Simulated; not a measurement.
The system is LiBr.

```xyz
2
Lattice="0.0000 2.7506 2.7506 2.7506 0.0000 2.7506 2.7506 2.7506 0.0000" Properties=species:S:1:pos:R:3 pbc="T T T"
Br    2.7506    2.7506    2.7506
Li    0.0000    0.0000    0.0000
```

```yaml
Program: an electronic-structure code
Task: relaxation of cell and atoms
Functional: revPBE
Potentials_or_basis: SPMS NC
Cutoff: "707 eV (not typed: the program's choice for these potentials)"
k_mesh: 8 × 8 × 8
Occupations: fermi-dirac, width 0.1 eV
Spin: no spin polarisation
```

At the start: volume 20.81 Å³/atom.

Where does the relaxation end?

It ends after 5 steps and the volume is 22.02 Å³/atom (+5.8 %); space group Fm-3m (No. 225, to 0.05 Å).

Step by step:
```csv
step,energy change (eV),largest force (eV/Å),volume (Å³)
1,0.0000,0.0000,41.62
2,-0.0085,0.0000,43.92
3,-0.0103,0.0000,43.92
4,-0.0103,0.0000,44.05
5,-0.0104,0.0000,44.05
```

Final structure:
```xyz
2
Lattice="0.0000 2.8030 2.8030 2.8030 0.0000 2.8030 2.8030 2.8030 0.0000" Properties=species:S:1:pos:R:3 pbc="T T T"
Br    2.8030    2.8030    2.8030
Li    0.0000    0.0000    0.0000
```

Caveat: the potentials were made for another functional, which shifts forces and pressure; the plane-wave basis is chosen anew once the cell has moved, so the energies of steps on either side of that aren't comparable.

Run time: the revPBE cell relaxation behind this (2 atoms in its input) needed 5.9 s (wall time) on one thread of Arm Neoverse V2, with a peak memory of 0.31 GiB. Command: `dft run input.yaml --threads 1 --pin off --max-ram 2560MiB --backend cpu --events-out ev --progress --plain --runs-dir out`. The host was shared, and the program was a development build.
